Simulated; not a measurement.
Runs of the program on VAu4. It takes space group I4/m (No. 87, tetragonal). Conventional cell: a = 6.491 Å, b = 6.491 Å, c = 4.030 Å, α = 90.00°, β = 90.00°, γ = 90.00°. Au (site symmetry m) has 9 Au at 2.83 to 2.98 Å and 3 V at 2.86 to 2.90 Å as nearest neighbours. Around V (site symmetry 4/m) lie 12 Au at 2.86 to 2.90 Å. The cell is a database's computed one.

| task | level | spin | cell | gap on the mesh (eV) | pressure (GPa) | moment (μB) | largest force (eV/Å) |
| --- | --- | --- | --- | --- | --- | --- | --- |
| relaxation of the atoms | PBE | collinear, ferromagnetic start | atoms relaxed | none | 1.6 | 1.83 | - |
| single point | PBEsol | collinear, ferromagnetic start | as given | none | (b) | 1.81 | (a) |
| single point | PBEsol | off | as given | none | -8.1 | - | 0.21 |
| relaxation of the atoms | PBE | collinear, ferromagnetic start | atoms relaxed from: strained by -2 % | none | 8.4 | 1.71 | - |

Alike in all rows: potentials or basis built-in PAW; k mesh 6 × 6 × 6; cutoff (eV) 420; smearing fermi-dirac 0.05 eV.

Task: Fill in the values left out.

Result: (a) 0.09; (b) -6.5.

Caveats: the thresholds are loose for stress (some runs); the PAW data sets come from PBE, with cores solved anew for the run's functional, which leaves a small shift of forces and pressure (some runs).

A k mesh can miss the band edges, and the runs leave out spin-orbit coupling on Au.

A gap of «none» marks a metal or a gap under the smearing width.

Wall time of the runs with 5 atoms in the input: PBEsol single point (2 runs), 4.5 to 16 s each; PBE relaxation (2 runs), 45 to 64 s each. They ran on 2 threads of Arm Neoverse V1 or Arm Neoverse V2. Launch command: `dft run input.yaml --threads 2 --pin off --max-ram 5632MiB --backend cpu --events-out ev --progress --plain --runs-dir out`. This isn't a like-for-like benchmark. The hosts were shared, so the times are rough. The program was a development build.
